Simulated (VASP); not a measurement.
A run of VASP 6.6.1 is set up as follows.

The input INCAR:

```
  PREC = Accurate
  ENCUT = 520
  EDIFF = 1E-7
  ISMEAR = 0
  SIGMA = 0.05
  LREAL = False
  LASPH = True
  NELM = 100
  ALGO = Fast
  ISIF = 2
  LWAVE = False
  LCHARG = False
  GGA = PE
  NBANDS = 24
```

The input KPOINTS:

```
Automatic mesh
0
Gamma
  14 14 14
```

Contents of POSCAR:

```
CoPtO2
1.0
    1.4270091439      0.8238841134      5.9697165251
   -1.4270091439      0.8238841134      5.9697165251
    0.0000000000     -1.6477682267      5.9697165251
Co Pt O
1 1 2
Direct
    0.5000000000      0.5000000000      0.5000000000
    0.0000000000      0.0000000000      0.0000000000
    0.8876557831      0.8876557831      0.8876557831
    0.1123442169      0.1123442169      0.1123442169
```

Potentials or basis: VASP PAW PBE potentials, release 64 (Co, Pt, O).

Launch:

```sh
$ cat potpaw_PBE.64/Co/POTCAR potpaw_PBE.64/Pt/POTCAR potpaw_PBE.64/O/POTCAR > POTCAR
$ mpirun -np 1 vasp_std > vasp.out
```

(1) Estimate the largest force.

(2) What does it give for the band gap on the k mesh?

(3) What does it give for the pressure?

Results:

(1) 0.018 eV/Å.

(2) none (metal or under the smearing width).

(3) 0.2 GPa.

Caveat: an odd number of electrons without spin polarisation forces a metal; a magnetic or distorted state may lie lower; the run has no spin polarisation; semilocal functionals often make such compounds metallic where correlation or magnetic order opens a gap, which also shifts bond lengths.

The PBE single point behind this (4 atoms in its input) took 11 min (wall time) on one MPI rank of Intel Xeon 6975P-C (Granite Rapids). The host was shared, so the time is rough.
